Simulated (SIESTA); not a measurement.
Runs of SIESTA 5.4.2 on P. The structure is orthorhombic, space group Cmce (No. 64). The conventional cell has a = 3.295 Å, b = 10.930 Å, c = 4.544 Å, α = 90.00°, β = 90.00°, γ = 90.00°. P (site symmetry m) has 3 P at 2.20 to 2.25 Å as nearest neighbours. 

| task | level | potentials or basis | cell | k mesh | optimiser | force tolerance | stress tolerance (GPa) | broadening (eV) | window to (eV) | energy shift | gap on the mesh (eV) | pressure (GPa) | V0 of scaled cells (Å³/atom) | relaxed volume (Å³/atom) | B0 (GPa) | largest force (eV/Å) |
| --- | --- | --- | --- | --- | --- | --- | --- | --- | --- | --- | --- | --- | --- | --- | --- | --- |
| relaxation of cell and atoms | PBE | PseudoDojo 0.4 standard (PBE files), DZP (energy shift 0.002 Ry) | relaxed | 8 × 8 × 6 | Broyden | 0.02 eV/Å | - | - | - | 0.002 Ry | none | 0.0 | - | 20.85 | - | - |
| band structure | SVWN5 | PseudoDojo 0.4 standard (LDA files), DZP (energy shift 0.002 Ry) | as given | 8 × 8 × 6 | - | - | - | - | - | 0.002 Ry | 0.02 | -0.8 | - | - | - | (a) |
| relaxation of cell and atoms | PBEsol | PseudoDojo 0.4 standard (PBEsol files), DZP (energy shift 0.002 Ry) | relaxed | 6 × 6 × 4 | Broyden | 0.01 eV/Å | 0.05 | - | - | 0.002 Ry | none | 0.0 | - | 17.42 | - | - |
| optical spectrum | PBE | PseudoDojo 0.4 standard (PBE files), DZP (energy shift 0.002 Ry) | as given | 6 × 6 × 4 | - | - | - | 0.1 eV | 40 eV | 0.002 Ry | 0.12 | 3.7 | - | - | - | 0.62 |
| relaxation of cell and atoms | PBE | PseudoDojo 0.4 standard (PBE files), SZ (energy shift 0.002 Ry) | relaxed | 8 × 8 × 6 | - | 0.01 eV/Å | - | - | - | 0.002 Ry | none | 0.0 | - | 22.39 | - | - |
| equation of state | PBEGcGxLO | PseudoDojo 0.4 standard (PBE files), DZP (energy shift 0.002 Ry) | as given | 8 × 8 × 6 | - | - | - | - | - | 0.002 Ry | - | - | (c) | - | 75 | - |
| equation of state | PBE+D4 | PseudoDojo 0.4 standard (PBE files), DZP (energy shift 0.002 Ry) | as given | 8 × 8 × 6 | - | - | - | - | - | 0.002 Ry | - | - | 20.70 | - | 73 | - |
| equation of state | PBEsol | PseudoDojo 0.4 standard (PBEsol files), DZP (energy shift 0.003 Ry) | as given | 8 × 8 × 6 | - | - | - | - | - | 0.003 Ry | - | - | 20.69 | - | 73 | - |
| electrostatic potential | vdW-DF2 | PseudoDojo 0.4 standard (PBE files), SZ (energy shift 0.01 Ry) | as given | 8 × 8 × 6 | - | - | - | - | - | 0.01 Ry | 0.38 | 32.0 | - | - | - | 4.83 |
| relaxation of cell and atoms | PBE | PseudoDojo 0.4 standard (PBE files), TZP (energy shift 0.002 Ry) | relaxed | 8 × 8 × 6 | Broyden | 0.01 eV/Å | - | - | - | 0.002 Ry | 0.04 | 0.0 | - | 21.07 | - | - |
| single point | PBEsol | PseudoDojo 0.4 standard (PBEsol files), DZP (energy shift 0.003 Ry) | as given | 8 × 8 × 6 | - | - | - | - | - | 0.003 Ry | 0.05 | 0.9 | - | - | - | 0.56 |
| Wannier functions | PBE | PseudoDojo 0.4 standard (PBE files), TZP (energy shift 0.003 Ry) | as given | 6 × 6 × 4 | - | - | - | - | - | 0.003 Ry | 0.12 | 3.6 | - | - | - | (b) |

Alike in all rows: no spin polarisation; smearing fermi-dirac 0.05 eV; grid cutoff 500 Ry.

Task: Estimate the missing entries.

Result: (a) 0.46; (b) 0.60; (c) 20.59.

Caveats: the basis of atomic orbitals isn't converged, which shifts pressures, moduli and gaps; the cell was scaled at fixed shape and fractional positions, which overstates the stiffness of a crystal with free parameters, most of all of layers and chains (some runs); the basis has no polarisation orbitals (some runs); the potentials were made for another functional, which shifts forces and pressure (some runs); the pressure on the cell as given is tens of GPa (some runs); random starting centres can end in a local minimum of the spread (some runs).

A k mesh can miss the band edges.

A gap of «none» marks a metal or a gap under the smearing width.

Not every run made on this cell is shown here.

Time and hardware: 12 timed runs behind this (inputs of 4 atoms) needed 62 s to 34 min of wall time each (median 9.1 min), on one thread of various Arm Neoverse and Intel Xeon processors. For example: PBEsol single point, 2.1 min; SVWN5 band structure, 2.4 min; PBE+D4 equation of state, 11 min; PBEGcGxLO equation of state, 13 min; PBEsol equation of state, 14 min; PBEsol cell relaxation, 19 min. Launch command of the longest: `siesta < P.fdf > P.out 2>&1`. Each time covers all that its run computed. The hosts were shared, so the times are rough.
